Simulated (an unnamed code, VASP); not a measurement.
## One calculation of CdTe, two programs

File INCAR:

```
  PREC = Accurate
  ENCUT = 520
  EDIFF = 1E-7
  ISMEAR = -1
  SIGMA = 0.05
  LREAL = F
  LASPH = T
  NELM = 80
  ALGO = Normal
  ISIF = 2
  LWAVE = F
  LCHARG = F
  GGA = PE
  NBANDS = 26
```

File KPOINTS:

```
Automatic mesh
0
Gamma
  7 7 4
```

Contents of POSCAR:

```
CdTe
1.0
    4.6332671542      0.0000000000      0.0000000000
   -2.3166335771      4.0125270580      0.0000000000
    0.0000000000      0.0000000000      7.6024321800
Te Cd
2 2
Direct
    0.6666666667      0.3333333333      0.8746354400
    0.3333333333      0.6666666667      0.3746354400
    0.6666666667      0.3333333333      0.5003645600
    0.3333333333      0.6666666667      0.0003645600
```

Contents of input.yaml:

```yaml
crystal:
  lattice:
    - [4.6332671542, 0.0, 0.0]
    - [-2.3166335771, 4.012527058, 0.0]
    - [0.0, 0.0, 7.60243218]
  atoms:
    - { symbol: Te, position: [0.6666666667, 0.3333333333, 0.87463544] }
    - { symbol: Te, position: [0.3333333333, 0.6666666667, 0.37463544] }
    - { symbol: Cd, position: [0.6666666667, 0.3333333333, 0.50036456] }
    - { symbol: Cd, position: [0.3333333333, 0.6666666667, 0.00036456] }
hamiltonian:
  xc: pbe
  pseudopotentials: { kind: paw }
kpoints:
  mp_grid: { grid: [7, 7, 4] }
scf:
  occupations: { method: fermi_dirac, width: 0.05 }
output:
  forces: true
  stress: true
  eigenvalues: true
```

Measurements of this composition are mostly on another form, of space group No. 216.

Alike in both runs: task single point; functional PBE; k mesh 7 × 7 × 4; occupations fermi-dirac, width 0.05 eV; no spin polarisation.

```csv
,VASP,unnamed code
version,VASP 6.6.1,unnamed code
potentials or method,"VASP PAW PBE potentials, release 64 (Te, Cd)",unnamed-code PAW
plane-wave cutoff (eV),520,420
valence electrons in the cell,36,72
```

|  | VASP | unnamed code | unnamed code less VASP |
| --- | --- | --- | --- |
| gap on the k mesh at the Fermi level (eV) | 0.69 | 0.69 | +0.003 |
| least direct gap on the mesh (eV) | 0.69 | 0.69 | +0.003 |
| pressure (GPa) | 1.1 | 1.0 | -0.11 |

The two sets of potentials don't hold the same shells in valence.

Caveats: spin-orbit coupling is left out, which moves the levels of the heavy elements; odd divisions of the mesh miss points on the zone boundary, where band edges often lie, so the gap on the mesh can be too wide (unnamed code). PBE gaps usually lie below the measured ones, often by a third to a half.

Time and hardware:

|  | VASP | unnamed code |
| --- | --- | --- |
| wall time | not given | 6.7 s |
| run on | 1 core | 2 threads |
| processor | Intel Xeon Platinum 8488C (Sapphire Rapids) | Arm Neoverse V1 |
| launch command | `mpirun -np 1 vasp_std > vasp.out` | `dft run input.yaml --threads 2 --pin off --max-ram 5120MiB --backend cpu --events-out ev --progress --plain --runs-dir out` |

Each run was timed once on a shared host, so it is rough. A time includes anything else that the run computed. The unnamed code was a development build. These times show the scale of the cost.
